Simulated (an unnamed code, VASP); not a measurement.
# One calculation of BP, two programs

```xyz
4
Lattice="2.3279 2.3279 0.0000 -2.2591 2.2591 0.0000 0.0000 0.0000 4.4882" Properties=species:S:1:pos:R:3 pbc="T T T"
B     0.0000    0.0000   -0.0058
B     0.0344    2.2935    2.2383
P     1.1640    1.1640    3.3719
P    -1.1295    1.1295    1.1278
```

Change from the starting cell: uniaxial strain along a, b, c and atoms relaxed: +3.0 %.

Alike in both runs: functional PBEsol; k mesh 8 × 8 × 6; occupations gaussian, width 0.02 eV; no spin polarisation.

The unnamed code relaxed the structure, and its values are those at the end. VASP's run is a single point on that final structure, the one shown.

```csv
,VASP,unnamed code
version,VASP 6.6.1,unnamed code
potentials or method,"VASP PAW PBE potentials, release 64 (B, P)","scalar-relativistic, plane waves, PAW"
plane-wave cutoff (eV),520,420
valence electrons in the cell,16,16
```

VASP gave:

* gap on the k mesh at the Fermi level (eV): 0.75
* least direct gap on the mesh (eV): 0.75
* pressure (GPa): -3.4

Problem. Estimate the unnamed code's values.

Solution. gap on the k mesh at the Fermi level (eV): 0.75; least direct gap on the mesh (eV): 0.75; pressure (GPa): -3.5.

Caveats: the PAW data sets were made with another functional, which shifts forces and pressure a little (VASP). A k mesh can miss the band edges.

Time and hardware:

- unnamed code: 34 s of wall time on 1 thread of an Intel Xeon 6975P-C (Granite Rapids), started by `dft run input.yaml --threads 1 --pin off --max-ram 2560MiB --backend cpu --events-out ev --progress --plain --runs-dir out`.

Each time is that of a single run on a shared host, so it is rough. The unnamed code's time covers its whole relaxation, of 8 steps. The unnamed code was a development build.
